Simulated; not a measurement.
Level of theory: DFT PBE, scalar-relativistic, plane waves, PAW. Settings: cutoff 420 eV, Γ-centred meshes spaced at most about 0.3 Å⁻¹, and about 0.25 Å⁻¹ or finer for metals (2π included), Gaussian smearing. No spin polarisation.

Temperature and zero-point effects are left out.

Question: Which of these relaxed structures of ZnIn2Te4 is the lowest in energy?
A.

```
CELL_PARAMETERS angstrom
2.13455 1.23238 13.06980
-2.13455 1.23238 13.06980
0.00000 -2.46477 13.06980
ATOMIC_POSITIONS crystal
Zn 0.00000 0.00000 0.00000
In 0.57539 0.57539 0.57539
In 0.42461 0.42461 0.42461
Te 0.86906 0.86906 0.86906
Te 0.70659 0.70659 0.70659
Te 0.29341 0.29341 0.29341
Te 0.13095 0.13095 0.13095
```

B.

```
CELL_PARAMETERS angstrom
-3.15392 3.15392 6.22115
3.15392 -3.15392 6.22115
3.15392 3.15392 -6.22115
ATOMIC_POSITIONS crystal
Zn 0.00000 0.00000 0.00000
In 0.25000 0.75000 0.50000
In 0.75000 0.25000 0.50000
Te 0.37007 0.84552 0.00000
Te 0.84552 0.37007 0.00000
Te 0.15448 0.15448 0.52455
Te 0.62993 0.62993 0.47545
```

Answer: B. The other, A, lies 160 meV/atom higher. Forms: B I-42m; A R-3m. Counting Te atoms around In and Zn (those within 1.25 times the shortest such distance or 1.15 times the sum of covalent radii; a plus sign parts nearer from farther groups): B has Zn 4, In 4; A has Zn 6, In 3+3. Both come from invented guesses. The lowest form computed isn't among them: it has space group I-4 (No. 82), 35.2 Å³/atom, is reached from a cell as deposited in COD and lies 2 meV/atom below the best shown.

Weakly bound directions are ill-defined at this level, which has no dispersion term (R-3m), and this can change margins and order among such cells. Spin–orbit coupling, which can matter for Te, is left out. Cells relaxed within their symmetry can be saddle points. Some structure types and database cells were kept out of the candidates from the start, so a known form may be missing.
